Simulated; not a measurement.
**Energy ranking of Bi2Se3 structures**

These are results of DFT PBE, scalar-relativistic, plane waves, PAW, not measurements. All cells share a 420 eV cutoff and Γ-centred k meshes spaced at most about 0.3 Å⁻¹ (about 0.25 or finer for metals, 2π included). No spin polarisation.

Formation energies are uncorrected and refer to the elements' standard structures at the same level.

Temperature and zero-point effects are left out. Larger cells and other orderings weren't all tried, so the list isn't exhaustive. Weakly bound directions are ill-defined at this level, which has no dispersion term (R-3m, P-3m1, P-6m2, Pnma, P3m1 and others), and this can change margins and order among such cells. These runs have no spin–orbit coupling, which can matter for Bi. Kohn–Sham gaps at this level usually fall short of measured ones. The missing spin–orbit coupling can work the other way here. The reference form of Se is held partly by dispersion forces, which this level lacks.

Invented guesses and database cells were relaxed alike, and ends that match in structure were merged. ΔE counts from the first row. Coordination counts Se atoms around Bi (those within 1.25 times the shortest such distance or 1.15 times the sum of covalent radii, 1.27 where that leaves under three; a plus sign parts nearer from farther groups; the shortest distance is added where it exceeds 1.18 times the sum of covalent radii; a slash parts the counts of unlike sites). The ends were matched against large subsets of the Crystallography Open Database and the Materials Project, so a missing match doesn't prove that a structure is unreported.

| # | reached from | type and space group | atoms | Å³/atom | coordination | ΔE (meV/atom) | gap on mesh (eV) | in databases |
| --- | --- | --- | --- | --- | --- | --- | --- | --- |
| 1 | a cell as deposited in COD | tetradymite, R-3m (No. 166) | 5 | 31.9 | Bi 6 | 0 | 0.70 | COD |
| 2 | Mg3As2 type (P-3m1) | P-3m1 (No. 164) | 5 | 32.4 | Bi 6 | 1 | 0.78 | no match |
| 3 | random cell | P-6m2 (No. 187) | 5 | 34.3 | Bi 6 | 16 | 0.56 | no match |
| 4 | a cell from COD that may be a prediction | Pnma (No. 62) | 20 | 30.4 | Bi 3+2/3+3 | 27 | 1.08 | COD, maybe predicted |
| 5 | Fe2O3 type (R-3c) | corundum, R-3c (No. 167) | 10 | 32.3 | Bi 6 | 61 | 0.84 | no match |
| 6 | B2Pt3 type (Cm), changed on relaxing | P3m1 (No. 156) | 5 | 32.0 | Bi 3+3/6 | 71 | 0.79 | no match |
| 7 | P2Rh3 type (P-4m2) | P-4m2 (No. 115) | 5 | 28.4 | Bi 7 | 120 | 0.47 | no match |
| 8 | random cell | P6/mmm (No. 191) | 10 | 30.4 | Bi 4/6 from 3.3 Å | 389 | 0.00 | no match |
| 9 | random cell | P4mm (No. 99) | 5 | 29.4 | Bi 4/5 | 448 | 0.00 | no match |
| 10 | random cell | I4mm (No. 107) | 5 | 32.4 | Bi 1 | 531 | 0.00 | no match |
| 11 | random cell | I4/mmm (No. 139) | 5 | 30.9 | Bi 2 | 564 | 0.00 | no match |
| 12 | random cell | P4/mmm (No. 123) | 5 | 37.3 | Bi 2/4 | 803 | 0.00 | no match |

The first two are tied within the noise. The first: Space group R-3m (No. 166), trigonal, a = 4.189 Å, c = 31.514 Å. Bi is surrounded by 3 Se at 2.88 Å and 3 Se at 3.11 Å; Se on a site of symmetry -3m has 6 Bi at 3.11 Å; around Se on a site of symmetry 3m lie 3 Bi at 2.88 Å. Its energy over the elements is −0.392 eV/atom. It is a structure that the Crystallography Open Database (COD) lists.

```cif
data_structure
_symmetry_space_group_name_H-M 'P 1'
_symmetry_Int_Tables_number 1
_cell_length_a 10.7795
_cell_length_b 10.7795
_cell_length_c 10.7795
_cell_angle_alpha 22.409
_cell_angle_beta 22.409
_cell_angle_gamma 22.409
_cell_volume 159.65
loop_
_atom_site_label
_atom_site_type_symbol
_atom_site_fract_x
_atom_site_fract_y
_atom_site_fract_z
_atom_site_occupancy
Bi1 Bi 0.39525 0.39525 0.39525 1
Bi2 Bi 0.60475 0.60475 0.60475 1
Se1 Se 0.00000 0.00000 0.00000 1
Se2 Se 0.22185 0.22185 0.22185 1
Se3 Se 0.77815 0.77815 0.77815 1
```

The second: Space group P-3m1 (No. 164), trigonal, a = 4.185 Å, c = 10.686 Å. Around Bi lie 3 Se at 2.88 Å and 3 Se at 3.11 Å; Se on a site of symmetry 3m is surrounded by 3 Bi at 2.88 Å; Se on a site of symmetry -3m is surrounded by 6 Bi at 3.11 Å. Counting Se atoms around Bi, the first and the second both have Bi 6. Cells relaxed within their symmetry can be saddle points.

```cif
data_structure
_symmetry_space_group_name_H-M 'P-3m1'
_symmetry_Int_Tables_number 164
_cell_length_a 4.1849
_cell_length_b 4.1849
_cell_length_c 10.6859
_cell_angle_alpha 90.000
_cell_angle_beta 90.000
_cell_angle_gamma 120.000
_cell_volume 162.08
loop_
_atom_site_label
_atom_site_type_symbol
_atom_site_symmetry_multiplicity
_atom_site_Wyckoff_symbol
_atom_site_fract_x
_atom_site_fract_y
_atom_site_fract_z
_atom_site_occupancy
Bi1 Bi 2 d 0.66667 0.33333 0.81748 1
Se1 Se 2 d 0.66667 0.33333 0.32910 1
Se2 Se 1 a 0.00000 0.00000 0.00000 1
```
